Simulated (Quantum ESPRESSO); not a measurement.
## HgS: band structure with PBE

Crystal: HgS.

```
Hg S
1.0
     0.00000    2.92585    2.92585
     2.92585    0.00000    2.92585
     2.92585    2.92585    0.00000
Hg S
1 1
Direct
  0.00000 0.00000 0.00000
  0.75000 0.75000 0.75000
```

Measurements of this composition are mostly on another form, of space group No. 152.

| Quantity | Value |
| --- | --- |
| Program | Quantum ESPRESSO 7.5 |
| Task | band structure |
| Functional | PBE |
| Potentials or basis | PseudoDojo 0.5 SR PBE standard |
| Cutoff | 1225 eV |
| Density cutoff | 4898 eV |
| k mesh | 8 × 8 × 8 |
| Occupations | fermi-dirac, width 0.05 eV |
| Spin | no spin polarisation |
| Mixing beta | 0.5 |
| Most SCF iterations | 120 |
| SCF threshold | 4e-10 Ry |

```
Pressure               : 4.2 GPa
Band gap on the k mesh : none (metal or under the smearing width)
```

Levels at the corners of the path, in eV from the Fermi level:
| point | band 11 | band 12 | band 13 | band 14 | band 15 | band 16 |
| --- | --- | --- | --- | --- | --- | --- |
| Γ | -0.51 | -0.06 | -0.06 | -0.06 | 5.95 | 5.95 |
| X | -4.92 | -2.39 | -2.39 | 3.17 | 3.38 | 8.46 |
| W | -5.21 | -2.88 | -2.38 | 3.76 | 5.25 | 6.70 |
| K | -5.16 | -2.93 | -1.94 | 3.28 | 4.66 | 8.07 |
| Γ | -0.51 | -0.06 | -0.06 | -0.06 | 5.95 | 5.95 |
| L | -5.57 | -1.03 | -1.03 | 1.54 | 6.69 | 6.69 |
| U | -5.16 | -2.93 | -1.94 | 3.28 | 4.66 | 8.07 |
| W | -5.21 | -2.88 | -2.38 | 3.76 | 5.25 | 6.70 |
| L | -5.57 | -1.03 | -1.03 | 1.54 | 6.69 | 6.69 |
| K | -5.16 | -2.93 | -1.94 | 3.28 | 4.66 | 8.07 |
| U | -5.16 | -2.93 | -1.94 | 3.28 | 4.66 | 8.07 |
| X | -4.92 | -2.39 | -2.39 | 3.17 | 3.38 | 8.46 |

Wall time 100 s on 1 thread of Arm Neoverse V2, on a shared host, peak memory 0.13 GiB.

Caveat: spin-orbit coupling is left out, which moves the levels of the heavy elements.
